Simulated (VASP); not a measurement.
Set up this calculation in VASP 6.6.1, as the native input.

| Item | Value |
| --- | --- |
| Task | relaxation of cell and atoms |
| Functional | PBE |
| Potentials or basis | VASP PAW PBE potentials, release 64 (Ti_sv, Al, N) |
| Cutoff | 600 eV |
| k mesh | 10 × 10 × 10 |
| Occupations | gaussian, width 0.1 eV |
| Spin | no spin polarisation |
| Dipole correction | no |
| Further INCAR settings | ALGO = Fast; EDIFF = 1e-06; IBRION = 2; EDIFFG = -0.01; NSW = 100; ISIF = 3 |

The structure of Ti3AlN lies in POSCAR:

```
Ti3AlN
1.0
    4.1170086900      0.0000000000      0.0000000000
    0.0000000000      4.1170086900      0.0000000000
    0.0000000000      0.0000000000      4.1170086900
Ti Al N
3 1 1
Direct
    0.5000000000      0.0000000000      0.5000000000
    0.5000000000      0.5000000000      0.0000000000
    0.0000000000      0.5000000000      0.5000000000
    0.0000000000      0.0000000000      0.0000000000
    0.5000000000      0.5000000000      0.5000000000
```

The cell comes from a database or a generator and needn't be the stable form of this composition.

The input as run:

INCAR

```
PREC     = Accurate       # precision mode
ENCUT    = 600            # plane-wave cutoff, eV
EDIFF    = 1E-6           # SCF threshold, eV
ISMEAR   = 0              # smearing method
SIGMA    = 0.1            # smearing width, eV
LREAL    = False          # projectors in reciprocal space
LASPH    = True           # aspherical terms in the spheres
NELM     = 100            # most SCF steps
ALGO     = Fast           # electronic algorithm
ISIF     = 3              # what is computed and relaxed
LWAVE    = False          # write WAVECAR
LCHARG   = False          # write CHGCAR
GGA      = PE             # functional
IBRION   = 2              # ionic algorithm
NSW      = 100            # ionic steps
EDIFFG   = -0.01          # ionic threshold
```

KPOINTS

```
regular mesh
0
Gamma
  10 10 10
```

Potentials or basis: VASP PAW PBE potentials, release 64 (Ti_sv, Al, N).

The run is started by

```console
$ cat potpaw_PBE.64/Ti_sv/POTCAR potpaw_PBE.64/Al/POTCAR potpaw_PBE.64/N/POTCAR > POTCAR
$ mpirun -np 1 vasp_std > vasp.out
```

Results of the run:

* Relaxed volume: 14.07 Å³/atom
* Relaxed cell: a = 4.128 Å, b = 4.128 Å, c = 4.128 Å, α = 90.00°, β = 90.00°, γ = 90.00°
* Space group after relaxing (to 0.05 Å): Pm-3m (No. 221)
* Energy gained by relaxing: 0.4 meV/atom
* Ionic steps: 3
* Pressure after relaxing: 0.0 GPa
* Band gap on the k mesh: none (metal or under the smearing width)

Run time: 7.8 min on 1 thread of Intel(R) Xeon(R) Platinum 8488C (Sapphire Rapids), on a shared host, peak memory 0.29 GiB.
